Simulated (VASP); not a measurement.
Here is a VASP 6.6.1 calculation.

The input INCAR:

```
SYSTEM = ZrO2
PREC = Accurate
ENCUT = 520
EDIFF = 1E-7
ISMEAR = -1
SIGMA = 0.05
LREAL = .False.
LASPH = .True.
NELM = 100
ALGO = Normal
ISIF = 2
LWAVE = .False.
LCHARG = .True.
GGA = PE
LELF = .True.
LVHAR = .True.
NBANDS = 33
```

The input KPOINTS:

```
regular mesh
0
Gamma
  9 9 9
  0 0 0
```

Contents of POSCAR:

```
ZrO2
1.0
   -2.0076021864      2.0076021864      5.3458867283
    2.0076021864     -2.0076021864      5.3458867283
    2.0076021864      2.0076021864     -5.3458867283
Zr O
2 4
Direct
    0.7448300000      0.2418290000      0.4846110000
   -0.0003580000     -0.0117960000     -0.0150030000
    0.5566870000      0.0607710000      0.5183180000
    0.9530400000      0.4540660000      0.5077030000
    0.2055950000      0.2074090000      0.0112960000
    0.7827170000      0.8005050000     -0.0063800000
```

Potentials or basis: VASP PAW PBE potentials, release 64 (Zr_sv, O).

Run with:

```sh
$ cat potpaw_PBE.64/Zr_sv/POTCAR potpaw_PBE.64/O/POTCAR > POTCAR
$ mpirun -np 1 vasp_std > vasp.out
```

Problem. Estimate the pressure.

Solution. 3.5 GPa.

Problem. What does it give for the band gap on the k mesh?

Solution. 3.99 eV, indirect (least direct gap 4.20 eV).

Problem. Predict the largest force.

Solution. 0.872 eV/Å.

Forces in eV/Å, atoms in the order of the input:
```
Zr   0.672  0.415 -0.333
Zr   0.798  0.266 -0.233
O   -0.186 -0.403 -0.257
O   -0.507  0.056  0.296
O   -0.161 -0.445  0.038
O   -0.615  0.112  0.489
```

Caveat: an odd mesh through Γ misses points on the zone boundary, where band edges often lie.

Run time: the PBE single point behind this (6 atoms in its input) took 25 min on one MPI rank of Intel Xeon Platinum 8488C (Sapphire Rapids). The host was shared, so the time is rough.
